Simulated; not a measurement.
## CoH: enthalpy against pressure

CoH, Fm-3m, a = 3.702 Å. The structure is a Materials Project entry; whether it is the stable form wasn't checked. The program: PBE, PAW, 420 eV, Γ-centred 20×20×20 mesh on 2 atoms, Gaussian smearing 0.10 eV; collinear spin, largest moment 1.2 μB. Cell and atoms are relaxed at each pressure, and no other structure is tried, so the rows at high pressure may lie past a change of phase. y is the enthalpy over the state at zero pressure; there V0 = 6.340 Å³/atom. The pressures are the targets, met within 0.05 GPa.

```tsv
P (GPa)	y (eV/atom)
-1.0	-0.0397
0.0	0.0000
1.0	0.0395
4.0	0.1568
12.0	0.4627
25.0	?
50.0	1.8072
90.0	3.0948
```

Problem. Fit y = c1 P + c2 P² + c3 P³ to the other rows, say what c1 and c2 mean, and predict the missing value.

Solution. Least squares on the rows shown. y = 0.039482 P − 7.9464×10⁻⁵ P² + 2.5382×10⁻⁷ P³. Since dH/dP = V, c1 is V0: 0.039482 eV/GPa × 160.2 = 6.325 Å³ against 6.340; c2 = −V0/(2B0) gives B0 = 248 GPa, where a Birch–Murnaghan fit to the volumes of the same runs (not shown) gives 212 GPa: a cubic over this range folds the higher terms into c2. At P = 25.0 the fit asked for gives 0.9414 eV/atom. The run gave 0.9404 eV/atom, so the fit is 0.0010 eV/atom too high, 0.032 % of the span of the series, against an rms of 0.00009 eV/atom on the fitted rows. With a term in P⁴ added, a fit to the same known rows predicts 0.9404 eV/atom, so most of the miss is curvature that the known rows already hold. The records add, with no proof that it causes the miss: the largest moment runs from 0.95 to 1.20 μB along the series.

The largest moment runs from 0.95 to 1.20 μB along the series, so B0 and B0′ hold the change of the moment too.

Cost: 8 of the runs behind this (inputs of 2 atoms) needed 20 to 38 s of wall time each (median 34 s), on one thread (processor not recorded). Among them: PBE cell relaxation, 38 s. The program was a development build.
